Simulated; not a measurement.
# WO3 (P6/mmm): relaxation of cell and atoms with PBEsol

Aim: the relaxation of cell and atoms of WO3 with PBEsol.

All numbers are computed with an electronic-structure code; they aren't measurements. Logs are shortened: lines on timing, memory, paths and dates and some standing lists are left out, and cuts for length are marked.

## 1. Starting point

The structure is hexagonal, space group P6/mmm (No. 191). Conventional cell: a = 7.298 Å, b = 7.298 Å, c = 3.899 Å, α = 90.00°, β = 90.00°, γ = 120.00°. W (site symmetry mmm) is surrounded by 6 O at 1.89 to 1.95 Å. O (site symmetry mm2) is surrounded by 2 W at 1.89 Å. O (site symmetry mmm) is surrounded by 2 W at 1.95 Å.

## 2. Relaxation of cell and atoms, PBEsol

Contents of input.yaml:

```yaml
crystal:
  lattice:
    - [7.298, 0.0, 0.0]
    - [-3.649, 6.3202533968, 0.0]
    - [0.0, 0.0, 3.899]
  atoms:
    - { symbol: W, position: [0.0, 0.5, 0.0] }
    - { symbol: W, position: [0.5, 0.5, 0.0] }
    - { symbol: W, position: [0.5, 0.0, 0.0] }
    - { symbol: O, position: [0.424, 0.212, 0.0] }
    - { symbol: O, position: [0.212, 0.788, 0.0] }
    - { symbol: O, position: [0.788, 0.576, 0.0] }
    - { symbol: O, position: [0.576, 0.788, 0.0] }
    - { symbol: O, position: [0.788, 0.212, 0.0] }
    - { symbol: O, position: [0.212, 0.424, 0.0] }
    - { symbol: O, position: [0.0, 0.5, 0.5] }
    - { symbol: O, position: [0.5, 0.5, 0.5] }
    - { symbol: O, position: [0.5, 0.0, 0.5] }
hamiltonian:
  xc: pbesol
  pseudopotentials: { kind: paw }
kpoints:
  mp_grid: { grid: [3, 3, 5] }
scf:
  occupations: { method: fermi_dirac, width: 0.05 }
output:
  forces: true
  stress: true
  eigenvalues: true
relax:
  f_tol: 0.01
  max_steps: 40
  cell: { stress_tol: 0.05 }
```

Potentials or basis: built-in PAW.

Launch:

```sh
> dft run input.yaml --threads 4 --pin off --max-ram 11264MiB --backend cpu --events-out ev --progress --plain --runs-dir out
```

Output:

```text
Warning: RAYON_NUM_THREADS=4 ignored (pool sized by the plan → 4); use --threads N
Engine: dft, aarch64-unknown-linux-gnu
Pseudopotentials: kind: paw
Pseudopotential: W, paw, valence charge 14, recommended cutoff 420 eV (normal), W.paw
Pseudopotential: O, paw, valence charge 6, recommended cutoff 420 eV (normal), O.paw
Functional definition: PBEsol
  exchange = pbesol_x
  correlation = pbesol_c
Crystal: 12 atoms, lattice volume = 179.842 Å³
Basis set: ecut = 420 eV, 3493 PW (Γ), exchange–correlation on 100×100×54 points (8 copies of the dense FFT grid, shifted against one another)
Bands: 60, of which v1, the nominal top of the filled ones, is band 48 counted from 1 (47 counted from 0)
Symmetry: 24 space group operations
Space group: P6/mmm (ITA 191), of the structure as read, at distance tolerance 5.6e-5 Å
k-points: 9 of 45
Non-local potential: W, projectors of the file, l = 0: 3, l = 1: 2, l = 2: 2, l = 3: 1
Non-local potential: O, projectors of the file, l = 0: 2, l = 1: 2, l = 2: 1
PAW form: soft (Blöchl's): semilocal exchange-correlation on the pseudo side does not see the compensation charge
PAW frozen core: W, regenerated for the run's functional, and the local potential with it (the file was generated under x = pbe(κ = 0.804, μ = 0.2195149727645171), c = pbe(β = 0.06672455060314922))
PAW frozen core: O, regenerated for the run's functional, and the local potential with it (the file was generated under x = pbe(κ = 0.804, μ = 0.2195149727645171), c = pbe(β = 0.06672455060314922))
PAW one-centre angular grid: W, 590 points (default); XC on 64 Gauss nodes
PAW one-centre angular grid: O, 110 points (default); XC on 64 Gauss nodes
Initial density: superposition of atomic densities (neutral atoms: chi_scale 0, normalization atom), corrected by the library's trained network
Initial wavefunctions: pseudopotential atomic-orbital guess
Functional: x = pbesol(κ = 0.804, μ = 0.12345679012345678), c = pbesol(β = 0.046)
SCF iter   1: F=—  HF=-35820.169850 eV  |F-HF|=—  |Δ(HF+E_count)|=         —  Δρ=1.73e-2  dr2=4.89e-1  ethr=1.77e-3  ⟨swp⟩=6.0  Hψ=2094  notcnv=0  defer=6
preconditioner: auto → Resta (q_TF=auto, 2.457 Å⁻¹)  ε∞=5.5  [insulator: Δε(μ)=0.372 eV  Ē_g=11.090 eV  σ=0.050 eV  W_gap=0.94  n_scr=44 (ndim 8)  ℏωp=23.5 eV  f_vac=0.258  D(μ)=0.23/eV (n_scr^D=0)  ε∞_Penn≈5.5  vacuum switching on, ρ_ref=8.9e-3 e/Å³]
SCF iter   2: F=—  HF=-35820.083949 eV  |F-HF|=—  |Δ(HF+E_count)|=   8.59e-2  Δρ=6.76e-3  dr2=7.89e-2  ethr=5.10e-4  ⟨swp⟩=2.0  Hψ=950  notcnv=0  defer=27
SCF iter   3: F=—  HF=-35820.068957 eV  |F-HF|=—  |Δ(HF+E_count)|=   1.50e-2  Δρ=1.56e-3  dr2=2.94e-3  ethr=8.22e-5  ⟨swp⟩=2.0  Hψ=843  notcnv=0  defer=27
SCF iter   4: F=—  HF=-35820.069150 eV  |F-HF|=—  |Δ(HF+E_count)|=   1.93e-4  Δρ=7.09e-4  dr2=8.67e-4  ethr=3.06e-6  ⟨swp⟩=2.0  Hψ=945  notcnv=0  defer=27
SCF iter   5: F=—  HF=-35820.069033 eV  |F-HF|=—  |Δ(HF+E_count)|=   1.17e-4  Δρ=2.16e-4  dr2=1.08e-4  ethr=9.03e-7  ⟨swp⟩=2.0  Hψ=756  notcnv=0  defer=27
SCF iter   6: F=—  HF=-35820.069083 eV  |F-HF|=—  |Δ(HF+E_count)|=   5.00e-5  Δρ=1.21e-4  dr2=4.08e-5  ethr=1.12e-7  ⟨swp⟩=2.0  Hψ=804  notcnv=0  defer=27
SCF iter   7: F=—  HF=-35820.068654 eV  |F-HF|=—  |Δ(HF+E_count)|=   4.28e-4  Δρ=4.22e-5  dr2=5.62e-6  ethr=4.25e-8  ⟨swp⟩=2.4  Hψ=736  notcnv=0  defer=27
SCF iter   8: F=—  HF=-35820.068656 eV  |F-HF|=—  |Δ(HF+E_count)|=   1.27e-6  Δρ=6.49e-6  dr2=1.02e-7  ethr=5.85e-9  ⟨swp⟩=2.0  Hψ=746  notcnv=0  defer=27
SCF iter   9: F=-35820.068656 eV  HF=-35820.068656 eV  |F-HF|=3.43e-9  |Δ(HF+E_count)|=   7.46e-8  Δρ=1.44e-6  dr2=4.93e-9  ethr=1.04e-10  ⟨swp⟩=12.0  Hψ=2172  notcnv=0
SCF 1 converged in 9 iterations: F = -35820.068656 eV  dr2 = 4.93e-9
relax step   1: F+E_penalty+E_count = -35820.06865573 eV  Δ(F+E_penalty+E_count) = +0.000e0 eV  max|allowed force component| = 1.329e-1 eV/Å  Δτ_max = 0.0000 Å  P = -1.424 GPa  Ω = 179.842 Å³  (9 SCF iters, dr2 threshold 1.00e-7 eV, accepted)
Crystal: 12 atoms, lattice volume = 179.549 Å³
Basis set: ecut = 420 eV, 3517 PW (Γ), exchange–correlation on 100×100×54 points (8 copies of the dense FFT grid, shifted against one another)
Initial density: handed on by an earlier stage of this run
Initial wavefunctions: those handed on with the density
iter 1 solved again at ethr=6.07e-5 eV; its pass at ethr=3.10e-3 eV (dr2=5.83e-2 eV) is discarded
SCF iter   1: F=—  HF=-35820.354908 eV  |F-HF|=—  |Δ(HF+E_count)|=         —  Δρ=7.33e-3  dr2=5.83e-2  ethr=6.07e-5  ⟨swp⟩=3.1  Hψ=2584  notcnv=0
preconditioner: auto → Resta (q_TF=auto, 2.458 Å⁻¹)  ε∞=5.3  [insulator: Δε(μ)=0.719 eV  Ē_g=11.300 eV  σ=0.050 eV  W_gap=1.00  n_scr=44 (ndim 8)  ℏωp=23.5 eV  f_vac=0.258  D(μ)=0.01/eV (n_scr^D=0)  ε∞_Penn≈5.3  vacuum switching on, ρ_ref=9.3e-3 e/Å³]
SCF iter   2: F=—  HF=-35820.343917 eV  |F-HF|=—  |Δ(HF+E_count)|=   1.10e-2  Δρ=3.33e-3  dr2=1.54e-2  ethr=6.07e-5  ⟨swp⟩=2.0  Hψ=930  notcnv=0
[... 63 lines left out ...]
SCF converged after 7 iterations
Free energy (F): -35820.344258 eV
Harris-Foulkes:  -35820.344258 eV  (|F-HF|=5.09e-11)
Internal energy: -35820.344015 eV  (E = F + TS)
E sigma→0 (E₀):  -35820.344137 eV
Entropy (-TS):   -0.000243 eV (-0.020 meV/atom)
Fermi energy:    5.145556 eV
--- Per-component energies (eV) ---
  E_band       = -1166.154313
  E_kinetic    = 2906.599557
  E_local      = -10214.595018  (includes V_loc(G=0)·N_el)
  E_nonlocal   = 433.450770
  E_hartree    = 3974.246133
  E_xc         = -1440.784373
  E_vxc        = -1542.726387  (∫ρ·V_xc dr)
  E_paw        = -26675.508798  (= ΣΔE_a)
  E_vpaw       = -697.397601  (= ΣTr[D̂ρ^β])
  E_aug_tail   = 0.022047  (compensation charges beyond the density's cutoff)
  E_ewald      = -4804.757301
  E_core_change = 0.982968  (= ΣΔE_core)
  E_smearing   = -0.000243  (= −TS)
  E_closure    = 0.000000  (closes the sum)
  Σ components = -35820.344258   (vs F -35820.344258, Δ=0.00e0)
--- Forces (eV/Å), atoms counted from 1 ---
  atom   1  W      0.00000000     0.00000000     0.00000000
  atom   2  W     -0.00000000     0.00000000     0.00000000
  atom   3  W     -0.00000000    -0.00000000     0.00000000
  atom   4  O     -0.00014244    -0.00008224     0.00000000
  atom   5  O     -0.00014244     0.00008224    -0.00000000
  atom   6  O      0.00000000     0.00016447     0.00000000
  atom   7  O      0.00014244     0.00008224    -0.00000000
  atom   8  O      0.00014244    -0.00008224     0.00000000
  atom   9  O      0.00000000    -0.00016447    -0.00000000
  atom  10  O      0.00000000     0.00000000     0.00000000
  atom  11  O      0.00000000     0.00000000     0.00000000
  atom  12  O      0.00000000    -0.00000000     0.00000000
  max |Σ_I F_I| component: 1.73e-18 eV/Å
--- Stress (GPa, compression-positive) ---
        0.003906       0.000000       0.000000
        0.000000       0.003906       0.000000
        0.000000       0.000000      -0.005323
  P = ⅓ Tr σ = 0.0008 GPa (0.008 kbar)
--- Band table (eV; the first three rows and the last of 9) ---
  k-point 0: bands = ["-69.8047", "-69.8035", "-69.8035", "-34.1309", "-34.1212", "-34.1212", "-34.0537", "-34.0510", "-34.0439", "-34.0439", "-34.0120", "-34.0120", "-13.5939", "-13.1007", "-13.1007", "-12.7441", "-12.7166", "-12.7166", "-11.5629", "-11.4182", "-11.4182", "-2.1594", "-1.9623", "-1.9623", "-0.7651", "1.0736", "1.3636", "1.3636", "1.7301", "1.9284", "1.9658", "2.0276", "2.0276", "2.4179", "2.4179", "2.4180", "2.4180", "2.9470", "2.9470", "3.2254", "3.6673", "3.6673", "3.7403", "3.7403", "3.7544", "3.8242", "3.8313", "3.8313", "5.4524", "5.5512", "5.5512", "7.3537", "7.3537", "8.9421", "8.9421", "8.9566", "9.3834", "11.0819", "11.0819", "11.1344"]
  k-point 1: bands = ["-69.8047", "-69.8034", "-69.8034", "-34.1294", "-34.1198", "-34.1198", "-34.0773", "-34.0700", "-34.0700", "-34.0523", "-34.0106", "-34.0106", "-13.4485", "-12.9188", "-12.9188", "-12.4265", "-12.4265", "-12.4212", "-11.5493", "-11.4058", "-11.4058", "-2.1544", "-1.9605", "-1.9605", "-0.7347", "0.0480", "0.3973", "0.3973", "0.4434", "0.7115", "0.7115", "1.7809", "1.8989", "1.8989", "2.3612", "2.4400", "2.4400", "2.8485", "2.8869", "2.8869", "2.9479", "3.4193", "3.4193", "3.7196", "3.7196", "3.9530", "3.9753", "3.9753", "6.9705", "7.0396", "7.0396", "7.3700", "7.3700", "9.2857", "9.2857", "9.2937", "9.6350", "11.7947", "11.7947", "11.9219"]
  k-point 2: bands = ["-69.8045", "-69.8033", "-69.8033", "-34.1269", "-34.1195", "-34.1174", "-34.1174", "-34.1118", "-34.1118", "-34.0501", "-34.0085", "-34.0085", "-13.3276", "-12.8519", "-12.8519", "-11.6315", "-11.5704", "-11.5704", "-11.5268", "-11.3856", "-11.3856", "-2.1464", "-2.0661", "-2.0661", "-1.8188", "-1.5995", "-1.5995", "-0.8034", "-0.6816", "-0.4414", "-0.4414", "1.3435", "1.4456", "1.4456", "2.4206", "2.4353", "2.4645", "2.4645", "2.4714", "2.4935", "2.4935", "3.1795", "3.1795", "3.7436", "3.7436", "4.7200", "4.7601", "4.7601", "7.3902", "7.3902", "8.7125", "8.7603", "8.7603", "9.7306", "10.1579", "10.1579", "10.1657", "12.0139", "12.0139", "13.1602"]
  k-point 8: bands = ["-69.8039", "-69.8039", "-69.8033", "-34.1157", "-34.1157", "-34.1119", "-34.1022", "-34.0950", "-34.0950", "-34.0570", "-34.0570", "-34.0241", "-12.8150", "-12.8150", "-12.4542", "-11.9248", "-11.8591", "-11.8591", "-11.5969", "-11.5969", "-11.5588", "-1.8193", "-1.8109", "-1.8109", "-1.0807", "-1.0807", "-0.7864", "-0.2971", "-0.2971", "-0.1565", "0.2934", "0.2934", "0.5589", "0.5589", "0.7525", "1.2061", "1.2061", "1.2950", "1.9603", "3.6026", "3.6026", "3.7486", "3.7486", "3.9952", "4.1693", "4.4547", "4.5671", "4.5671", "7.3930", "8.8522", "8.8522", "8.9482", "8.9482", "9.0804", "9.5913", "9.7327", "9.7327", "12.8855", "13.7906", "13.7906"]
--- Relaxed structure (5 steps of the walk, 5 accepted, 2 SCFs on fresh bases) ---
  F+E_penalty+E_count = -35820.34425831 eV   max|allowed force component| = 1.645e-4 eV/Å   (the final SCF, on the basis selected at the relaxed cell)
  cell:  # Å, volume = 179.6756 Å³
    - [7.389437310470814, 0.0, 0.0]
    - [-3.694718655235407, 6.399440430540283, 0.0]
    - [0.0, 0.0, 3.799580184312996]
  atoms:
    - { symbol: W, position: [-2.7755575615628914e-17, 0.49999999999999994, 0.0] }
    - { symbol: W, position: [0.5, 0.49999999999999994, 0.0] }
    - { symbol: W, position: [0.5, 1.7869176947487738e-22, 0.0] }
    - { symbol: O, position: [0.42914081146695116, 0.21457040573347555, 0.0] }
    - { symbol: O, position: [0.21457040573347547, 0.7854295942665243, 0.0] }
    - { symbol: O, position: [0.7854295942665246, 0.5708591885330488, 0.0] }
    - { symbol: O, position: [0.5708591885330487, 0.7854295942665243, 0.0] }
    - { symbol: O, position: [0.7854295942665245, 0.21457040573347555, 0.0] }
    - { symbol: O, position: [0.21457040573347555, 0.4291408114669511, 0.0] }
    - { symbol: O, position: [-2.7755575615628914e-17, 0.49999999999999994, 0.5] }
    - { symbol: O, position: [0.5, 0.49999999999999994, 0.5] }
    - { symbol: O, position: [0.5, 1.7869176947489659e-22, 0.5] }
```

Wall time 14 s (4 threads of Arm Neoverse V2, shared host); peak memory 0.58 GiB.

What came out:

- Free energy: -35820.3443 eV
- Relaxed volume: 14.97 Å³/atom
- Relaxed cell: a = 7.389 Å, b = 7.389 Å, c = 3.800 Å, α = 90.00°, β = 90.00°, γ = 120.00°
- Space group after relaxing (to 0.05 Å): P6/mmm (No. 191)
- Energy gained by relaxing: 23.0 meV/atom
- Ionic steps: 7
- Pressure after relaxing: 0.0 GPa
- Band gap on the k mesh: 0.69 eV, indirect (least direct gap 1.49 eV)

The path:
| step | energy change (eV) | largest force (eV/Å) | volume (Å³) |
| --- | --- | --- | --- |
| 1 | 0.0000 | 0.1329 | 179.84 |
| 2 | -0.2718 | 0.0534 | 179.55 |
| 3 | -0.2722 | 0.0039 | 179.67 |
| 4 | -0.2724 | 0.0001 | 179.63 |
| 5 | -0.2757 | 0.0001 | 179.63 |
| 6 | -0.2756 | 0.0002 | 179.68 |
| 7 | -0.2756 | 0.0002 | 179.68 |

Final structure:
```
W O
1.0
     7.38944    0.00000    0.00000
    -3.69472    6.39944    0.00000
     0.00000    0.00000    3.79958
W O
3 9
Direct
  0.00000 0.50000 0.00000
  0.50000 0.50000 0.00000
  0.50000 0.00000 0.00000
  0.42914 0.21457 0.00000
  0.21457 0.78543 0.00000
  0.78543 0.57086 0.00000
  0.57086 0.78543 0.00000
  0.78543 0.21457 0.00000
  0.21457 0.42914 0.00000
  0.00000 0.50000 0.50000
  0.50000 0.50000 0.50000
  0.50000 0.00000 0.50000
```

Levels at points of the mesh, in eV from the valence-band top:
```
           k point  band 45  band 46  band 47  band 48  band 49  band 50  band 51  band 52
(0.00, 0.00, 0.00)    -1.01    -0.94    -0.93    -0.93     0.69     0.79     0.79     2.59
```

Caveat: odd divisions of the mesh miss points on the zone boundary, where band edges often lie, so the gap on the mesh can be too wide; the plane-wave basis is chosen anew once the cell has moved, so the energies of steps on either side of that aren't comparable; the pressure holds a Pulay correction of +0.6 GPa for the finite cutoff; spin-orbit coupling is left out, which moves the levels of the heavy elements; the PAW data sets come from PBE, with cores solved anew for the run's functional, which leaves a small shift of forces and pressure. A k mesh can miss the band edges.
